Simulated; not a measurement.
## SnTePt: do energies and stresses tell the same story?

Theory: DFT PBE, scalar-relativistic, plane waves, PAW.

Plane waves to 420 eV, a k mesh through Γ of 6×6×6 on the computed 12-atom cell and Gaussian smearing (0.01 eV); no spin polarisation.

Relaxed cell: P2_13, a = 6.593 Å, b = 6.593 Å, c = 6.593 Å, α = 90.00°, β = 90.00°, γ = 90.00°, 12 atoms in the primitive cell. Whether it is the stable form of this composition wasn't checked.

Energies at zero smearing and pressures from the stress tensor, at volumes with shape and atoms relaxed:
```
V (Å³/atom) E − E(first) (meV/atom) P (GPa)
     21.017                     0.00    17.01
     21.733                   -63.35    11.50
     22.450                  -104.23     6.93
     23.166                  -126.46     3.13
     23.883                  -133.22    -0.01
     24.599                  -127.17    -2.62
     25.316                  -110.52    -4.76
     26.271                   -74.99    -7.04
```

**Question.** Check P = −dE/dV between neighbouring volumes, and get the bulk modulus from the pressures alone.

**Answer.** With 1 eV/Å³ = 160.2 GPa:
| middle V (Å³/atom) | −ΔE/ΔV (GPa) | mean P (GPa) |
| --- | --- | --- |
| 21.375 | 14.167 | 14.253 |
| 22.092 | 9.142 | 9.212 |
| 22.808 | 4.971 | 5.030 |
| 23.525 | 1.512 | 1.562 |
| 24.241 | -1.353 | -1.312 |
| 24.958 | -3.724 | -3.689 |
| 25.793 | -5.958 | -5.901 |

The two differ by 0.09 GPa at most. The mean of two end pressures misses the average over a step by about ΔV² P″/12, up to 0.08 GPa here; with that taken off 0.00 GPa remains. Around V = 23.883 Å³/atom, the two neighbours give B = −V ΔP/ΔV = 23.883 × 5.75 / 1.433 = 95.8 GPa, against B0 = 95.2 GPa from the Birch–Murnaghan fit of the energies.

Spin–orbit coupling is left out, which can shift energies with elements as heavy as these.

Cost: 9 runs of about 25 core-minutes in all, on Intel Xeon 6975P-C (Granite Rapids) (shared hosts).